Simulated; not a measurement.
RbAuO₁₂I₄ (C2) from a database structure, relaxed with r2SCAN. It is monoclinic, C2 (No. 5); conventional cell a = 13.637 Å, b = 5.544 Å, c = 8.400 Å, β = 108.8°, 16.70 Å³ an atom. Around Rb lie 12 O at 2.87–3.43 Å; around Au lie 4 O at 1.98–2.00 Å; around I lie 3 O at 1.80–1.90 Å; around I lie 3 O at 1.79–1.91 Å; around O lie 1 I at 1.90 Å and 1 Au at 1.98 Å and 1 Rb at 3.12 Å; around O lie 1 I at 1.80 Å and 1 Rb at 2.87 Å; around O lie 1 I at 1.81 Å and 1 Rb at 3.11 Å; around O lie 1 I at 1.79 Å and 2 Rb at 2.97–3.43 Å (further sites aren't listed).

```cif
data_structure
_symmetry_space_group_name_H-M 'C2'
_symmetry_Int_Tables_number 5
_cell_length_a 13.6365
_cell_length_b 5.5437
_cell_length_c 8.3998
_cell_angle_alpha 90.000
_cell_angle_beta 108.793
_cell_angle_gamma 90.000
_cell_volume 601.14
loop_
_atom_site_label
_atom_site_type_symbol
_atom_site_symmetry_multiplicity
_atom_site_Wyckoff_symbol
_atom_site_fract_x
_atom_site_fract_y
_atom_site_fract_z
_atom_site_occupancy
Rb1 Rb 2 a 0.00000 0.05230 0.00000 1
Au1 Au 2 b 0.00000 0.22051 0.50000 1
I1 I 4 c 0.82173 0.47745 0.16730 1
I2 I 4 c 0.65419 0.02656 0.34502 1
O1 O 4 c 0.89915 0.20227 0.26961 1
O2 O 4 c 0.70232 0.38686 0.19727 1
O3 O 4 c 0.80115 0.35247 0.96040 1
O4 O 4 c 0.52942 0.09968 0.19978 1
O5 O 4 c 0.65010 0.18851 0.52898 1
O6 O 4 c 0.61831 0.71746 0.40866 1
```

3 runs of a PAW code on this cell differ in the functional (and in the settings that go with it). Levels are in eV from each run's valence top; v1 is the last filled band, c1 the first empty one.

Run A, mean stress +4.5 GPa (compression positive):

| point | v2 | v1 | c1 | c2 |
| --- | --- | --- | --- | --- |
| Γ | -0.27 | -0.08 | 2.49 | 3.80 |
| C | -0.27 | -0.06 | 2.32 | 3.46 |
| Y₂ | -0.25 | -0.18 | 2.32 | 3.67 |

Run B, mean stress -1.6 GPa (compression positive):

| point | v2 | v1 | c1 | c2 |
| --- | --- | --- | --- | --- |
| Γ | -0.16 | -0.15 | 3.95 | 5.29 |
| C | -0.22 | -0.18 | 3.75 | 4.92 |
| Y₂ | -0.17 | -0.07 | 3.75 | 5.15 |

Run C, mean stress -1.7 GPa (compression positive):

| point | v2 | v1 | c1 | c2 |
| --- | --- | --- | --- | --- |
| Γ | -0.16 | -0.16 | 4.70 | 6.04 |
| C | -0.24 | -0.18 | 4.50 | 5.67 |
| Y₂ | -0.18 | -0.07 | 4.49 | 5.90 |

Question: Match the runs to PBE, HSE06, PBE0.

Answer: A is PBE, B is HSE06, C is PBE0. In order of the gap: PBE 2.30, HSE06 3.73, PBE0 4.48 eV.

(Simulation; spin polarisation is off.)

No spin-orbit coupling is included; it can move band edges with weight on the heavy atoms by tenths of an eV.

The stress of a hybrid is loosely converged in these runs.

The meshes of the hybrids are coarse, so their gaps aren't converged to the digits shown.

Wall times with 18 atoms in the input: PBE band structure, 15 s; r2SCAN relaxation, 51 s; PBE0 single point, 1.8 min; PBE relaxation, 1.8 min; HSE06 single point, 2.2 min. They ran on one NVIDIA H100 GPU, with 4 threads of AMD EPYC 7R13 (Zen 3). The times give a sense of scale, and aren't a controlled comparison. The hosts were shared, and the program was a development build.
